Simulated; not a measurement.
The system is H4BrN.

```xyz
6
Lattice="4.0000 0.0000 0.0000 0.0000 4.0000 0.0000 0.0000 0.0000 4.0000" Properties=species:S:1:pos:R:3 pbc="T T T"
Br    2.0000    2.0000    2.0000
N     0.0000    0.0000    0.0000
H     3.4080    0.5920    3.4080
H     3.4080    3.4080    0.5920
H     0.5920    3.4080    3.4080
H     0.5920    0.5920    0.5920
```

| Item | Value |
| --- | --- |
| Program | unnamed code |
| Task | single point |
| Functional | PBE |
| Potentials or basis | built-in PAW |
| Cutoff | 420 eV (not typed: the program's choice for these potentials) |
| k mesh | 7 × 7 × 7 |
| Occupations | fermi-dirac, width 0.05 eV |
| Spin | no spin polarisation |

On this cell: pressure 3.3 GPa; largest force 0.604 eV/Å; band gap on the k mesh 4.24 eV, indirect (least direct gap 4.31 eV).

The same run follows on a disturbed copy (atoms moved at random, drawn with an rms of 0.05 Å):

```
CELL_PARAMETERS angstrom
4.00000 0.00000 0.00000
0.00000 4.00000 0.00000
0.00000 0.00000 4.00000
ATOMIC_POSITIONS crystal
Br 0.51675 0.50839 0.51124
N 0.99558 0.00173 0.97866
H 0.85206 0.15894 0.85335
H 0.84235 0.85668 0.14039
H 0.14122 0.84539 0.85386
H 0.14689 0.15458 0.14846
```

Q: What does the disturbed cell give?

A: The energy moves by +36.5 meV/atom; pressure 2.9 GPa; largest force 4.931 eV/Å; band gap on the k mesh 4.17 eV, indirect (least direct gap 4.20 eV).

Forces on the atoms (eV/Å):
```
Br  -0.138 -0.033 -0.236
N    0.525  0.523  4.875
H   -1.139  1.089 -1.646
H    0.250  0.299 -0.441
H    1.144 -0.963 -1.490
H   -0.641 -0.914 -1.063
```

Stress tensor (GPa, compression positive):
```
 3.24 -5.46 -0.70
-5.46  3.02 -1.44
-0.70 -1.44  2.41
```

Caveats: odd divisions of the mesh miss points on the zone boundary, where band edges often lie, so the gap on the mesh can be too wide.

A k mesh can miss the band edges.

Cost: of two timed runs behind this (PBE single point; inputs of 6 atoms), the shorter took 1.2 s of wall time and the longer 5.7 s, on 2 threads of Arm Neoverse V2. Launch command: `dft run input.yaml --threads 2 --pin off --max-ram 5120MiB --backend cpu --events-out ev --progress --plain --runs-dir out`. The hosts were shared with other jobs. The program was a development build.
